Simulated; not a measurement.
Does relaxation matter for the field gradients of SiO2 with carbon replacing Si?

Start: a supercell of SiO2 (space group P2_12_12_1) built from a COD entry (perhaps calculated rather than measured), with all atoms left at the host's positions.

```xyz
48
Lattice="0.0000 7.2200 7.3000 7.0900 0.0000 7.3000 7.0900 7.2200 0.0000" Properties=species:S:1:pos:R:3 pbc="T T T"
Si    3.3677    3.4151    3.4164
Si   10.4577   10.6351   10.7164
Si    7.2673   11.0249    7.0664
Si    7.2672    3.8049    7.0664
Si   10.8123    7.0251    7.5336
Si    3.7222    7.0251    7.5336
Si    6.9127    7.4149   11.1836
Si    6.9127    7.4149    3.8836
C     5.1615    5.3500    5.3582
Si   12.2515   12.5700   12.6582
Si    5.4735    9.0900    9.0082
Si   12.5635    9.0900    9.0082
Si    9.0185    8.9600    5.5918
Si    9.0185    8.9600   12.8918
Si    8.7065    5.4800    9.2418
Si    8.7065   12.7000    9.2418
O     4.2611    4.5125    4.3654
O    11.3511   11.7325   11.6654
O     6.3739    9.9275    8.0154
O     6.3739    2.7075    8.0154
O     9.9189    8.1225    6.5846
O     2.8289    8.1225    6.5846
O     7.8061    6.3175   10.2346
O     7.8061    6.3175    2.9346
O     7.7494    8.0503    5.0297
O     7.7494    8.0503   12.3297
O     9.9756    6.3897    8.6797
O     2.8856    6.3897    8.6797
O     6.4306    4.4403    5.9203
O     6.4306   11.6603    5.9203
O     4.2044    2.7797    2.2703
O    11.2944    9.9997    9.5703
O     7.8274    4.9457    8.0008
O     7.8274   12.1657    8.0008
O     2.8076    2.2743    4.3508
O     9.8976    9.4943   11.6508
O     6.3526    8.5557   10.2492
O     6.3526    8.5557    2.9492
O     4.2824    5.8843    6.5992
O    11.3724    5.8843    6.5992
O     4.8921    7.7976    8.2417
O    11.9821    7.7976    8.2417
O     5.7429    6.6424    4.5917
O     5.7429    6.6424   11.8917
O     2.1979    4.1876    2.7083
O     9.2879   11.4076   10.0083
O     8.4371   10.2524    6.3583
O     8.4371    3.0324    6.3583
```

Atoms are numbered from 1 in the order listed; like atoms form one site, named after its first atom.

Computed with an electronic-structure code: DFT, PBE, plane waves and PAW, scalar-relativistic, 420 eV cutoff, Γ-centred 2×2×2 k-points, Fermi–Dirac smearing 0.01 eV.

The largest force at the start is 7.7 eV/Å. Relaxing the ions at fixed cell moves them by 0.948 Å at most (atom 30, O) and 0.481 Å rms.

| site | atom | moved (Å) | first shell before | first shell after | V_zz before (10²¹ V/m²) | η before |
| --- | --- | --- | --- | --- | --- | --- |
| Si1 | 1 | 0.695 | 4 O at 1.55–1.70 Å | 4 O at 1.62–1.66 Å | 4.63 | 0.08 |
| Si3 | 3 | 0.445 | 4 O at 1.55–1.70 Å | 4 O at 1.62–1.63 Å | 3.25 | 0.10 |
| Si5 | 5 | 0.533 | 4 O at 1.55–1.70 Å | 4 O at 1.62–1.63 Å | 3.25 | 0.11 |
| Si7 | 7 | 0.392 | 4 O at 1.55–1.70 Å | 4 O at 1.62–1.63 Å | 3.26 | 0.10 |
| Si8 | 8 | 0.277 | 4 O at 1.55–1.70 Å | 4 O at 1.62–1.66 Å | 3.29 | 0.41 |
| C | 9 | 0.402 | 3 O at 1.58–1.61 Å; also 1 O at 1.66 Å | 4 O at 1.41 Å | -0.32 | 0.70 |
| Si14 | 14 | 0.229 | 4 O at 1.58–1.66 Å | 4 O at 1.62–1.63 Å | -1.51 | 0.64 |
| O17 | 17 | 0.666 | 1 C at 1.58 Å, 1 Si at 1.70 Å, angle 172° | 1 C at 1.41 Å, 1 Si at 1.66 Å, angle 148° | 23.0 | 0.03 |
| O27 | 27 | 0.528 | 2 Si at 1.55–1.66 Å, angle 152° | 2 Si at 1.62–1.63 Å, angle 145° | 9.30 | 0.15 |
| O28 | 28 | 0.531 | 2 Si at 1.55–1.66 Å, angle 152° | 2 Si at 1.62–1.63 Å, angle 175° | 9.24 | 0.09 |
| O29 | 29 | 0.167 | 1 Si at 1.55 Å | 1 C at 1.41 Å, 1 Si at 1.66 Å, angle 148° | 20.0 | 0.12 |
| O30 | 30 | 0.948 | 2 Si at 1.55–1.66 Å, angle 152° | 2 Si at 1.62–1.63 Å, angle 156° | 9.27 | 0.15 |
| O31 | 31 | 0.858 | 2 Si at 1.55–1.66 Å, angle 152° | 2 Si at 1.62–1.63 Å, angle 170° | 9.35 | 0.17 |
| O43 | 43 | 0.794 | 1 Si at 1.57 Å, 1 C at 1.61 Å, angle 151° | 1 C at 1.41 Å, 1 Si at 1.66 Å, angle 148° | 20.6 | 0.16 |
| O45 | 45 | 0.688 | 2 Si at 1.57–1.61 Å, angle 151° | 2 Si at 1.63 Å, angle 162° | 9.14 | 0.28 |
| O47 | 47 | 0.714 | 2 Si at 1.57–1.61 Å, angle 151° | 2 Si at 1.63 Å, angle 147° | 9.14 | 0.22 |

(1) How do the gradients change?

Results:

(1) 

| site | atom | V_zz after | η after | change of V_zz |
| --- | --- | --- | --- | --- |
| Si1 | 1 | -0.74 | 0.78 | – |
| Si3 | 3 | 0.33 | 0.63 | -2.92 |
| Si5 | 5 | 0.51 | 0.96 | – |
| Si7 | 7 | -0.36 | 0.59 | – |
| Si8 | 8 | 0.75 | 0.41 | -2.54 |
| C | 9 | -0.050 | 0.60 | – |
| Si14 | 14 | -0.47 | 0.96 | +1.04 |
| O17 | 17 | 18.23 | 0.15 | -4.80 |
| O27 | 27 | 9.73 | 0.24 | +0.43 |
| O28 | 28 | 11.09 | 0.05 | +1.85 |
| O29 | 29 | 18.22 | 0.17 | -1.80 |
| O30 | 30 | 10.27 | 0.11 | +1.00 |
| O31 | 31 | 11.07 | 0.09 | +1.72 |
| O43 | 43 | 18.22 | 0.16 | -2.37 |
| O45 | 45 | 10.81 | 0.08 | +1.67 |
| O47 | 47 | 9.83 | 0.15 | +0.69 |

The largest change of V_zz along a kept axis is on O17, from 23.0 to 18.23. The whole tensor moves most on O29, by 7.95 along its most changed direction. In per cent, |V_zz| changes by -90 to -69 on Si, -21 to +20 on O (all sites that start above 0.5, bar those whose gradient vanishes or changes sign or whose main axis turns by over 40°). Where |V_zz| stays above 0.1 and the axes keep their order, η moves most on Si14, from 0.64 to 0.96. On O43, O29, O27, O47, Si8, Si3, O32, Si6 (not all in the table) V_xx and V_yy change places (or their axes turn by over 50°), so the two values of η hide a larger change. V_zz changes sign on Si15 (axis turned by 34°) (not in the table). On Si1, Si7, Si5, C, Si2, Si4, Si16, Si11 and 2 more sites (not all in the table) the largest principal value lies along another axis in the second run, so the two V_zz can't be compared directly. The table leaves out 32 of the 48 sites, with |V_zz| up to 20.64; their tensors move by 3.97 at most along any direction. The statements above cover all sites. The host's own positions weren't relaxed first, so part of the change far from the defect can be the host's relaxation.

The defect repeats with the cell of 48 atoms, so it feels its images: sites between two images don't show the values beside a lone defect, and zeros or small values of η there can come from the images' arrangement. O and Si carry a gradient in the pure host already, so the values there aren't the defect's effect alone.
Before: Forces reach 3.4 eV/Å even beyond 5.5 Å from the defect, so the host's positions may themselves be off equilibrium. The neighbours have not yet relaxed around the defect (largest force 7.7 eV/Å), so the values at and beside it are those of a strained start, not of the defect in a real crystal.

Run times: of two timed runs behind this (inputs of 48 atoms), the shorter took 2.2 min of wall time and the longer 19 min, on one thread of Arm Neoverse V2. Launch command: `dft run input.yaml --threads 1 --pin off --max-ram 3072MiB --backend cpu --events-out ev --progress --plain --runs-dir out`. The machines were shared with other jobs. The program was a development build.
